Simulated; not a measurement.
Input of a run:

The input input.yaml:

```yaml
crystal:
  lattice:
    - [5.1487, 0.0, 0.0]
    - [0.0, 5.2023, 0.0]
    - [-0.8477618041, 0.0, 5.2551587544]
  atoms:
    - { symbol: Zr, position: [0.2762, 0.4603, 0.709] }
    - { symbol: Zr, position: [0.7238, 0.9603, 0.791] }
    - { symbol: Zr, position: [0.7238, 0.5397, 0.291] }
    - { symbol: Zr, position: [0.2762, 0.0397, 0.209] }
    - { symbol: O, position: [0.0694, 0.1685, 0.8463] }
    - { symbol: O, position: [0.9306, 0.6685, 0.6537] }
    - { symbol: O, position: [0.9306, 0.8315, 0.1537] }
    - { symbol: O, position: [0.0694, 0.3315, 0.3463] }
    - { symbol: O, position: [0.449, 0.7441, 0.9792] }
    - { symbol: O, position: [0.551, 0.2441, 0.5208] }
    - { symbol: O, position: [0.551, 0.2559, 0.0208] }
    - { symbol: O, position: [0.449, 0.7559, 0.4792] }
hamiltonian:
  xc: pbe
  pseudopotentials: { kind: paw }
  dispersion: d3bj
kpoints:
  mp_grid: { grid: [5, 5, 5] }
scf:
  occupations: { method: fermi_dirac, width: 0.05 }
output:
  forces: true
  stress: true
relax:
  f_tol: 0.01
  max_steps: 40
  cell: { stress_tol: 0.05 }
```

Potentials or basis: built-in PAW.

Command:

```bash
$ dft run input.yaml --threads 2 --pin off --max-ram 5120MiB --backend cpu --events-out ev --progress --plain --runs-dir out
```

Question: Predict the space group after relaxing (to 0.05 Å).

Answer: P2_1/c (No. 14).

Question: Estimate the relaxed volume.

Answer: 11.78 Å³/atom.

Step by step:
| step | energy change (eV) | largest force (eV/Å) | volume (Å³) |
| --- | --- | --- | --- |
| 1 | 0.0000 | 0.1421 | 140.76 |
| 2 | -0.0059 | 0.0998 | 141.64 |
| 3 | -0.0086 | 0.0665 | 141.67 |
| 4 | -0.0110 | 0.0379 | 141.49 |
| 5 | -0.0118 | 0.0222 | 141.39 |
| 6 | -0.0119 | 0.0110 | 141.37 |
| 7 | -0.0120 | 0.0003 | 141.36 |
| 8 | -0.0146 | 0.0005 | 141.36 |
| 9 | -0.0145 | 0.0003 | 141.37 |
| 10 | -0.0146 | 0.0003 | 141.37 |

Caveat: the plane-wave basis is chosen anew once the cell has moved, so the energies of steps on either side of that aren't comparable; the pressure holds a Pulay correction of +0.7 GPa for the finite cutoff. Zero-point motion and thermal expansion aren't in these numbers.

Timing: the PBE+D3(BJ) cell relaxation behind this (12 atoms in its input) took 70 s (wall time) on 2 threads of Arm Neoverse V2, with a peak memory of 0.57 GiB. The host was shared, so the time is rough. The program was a development build.
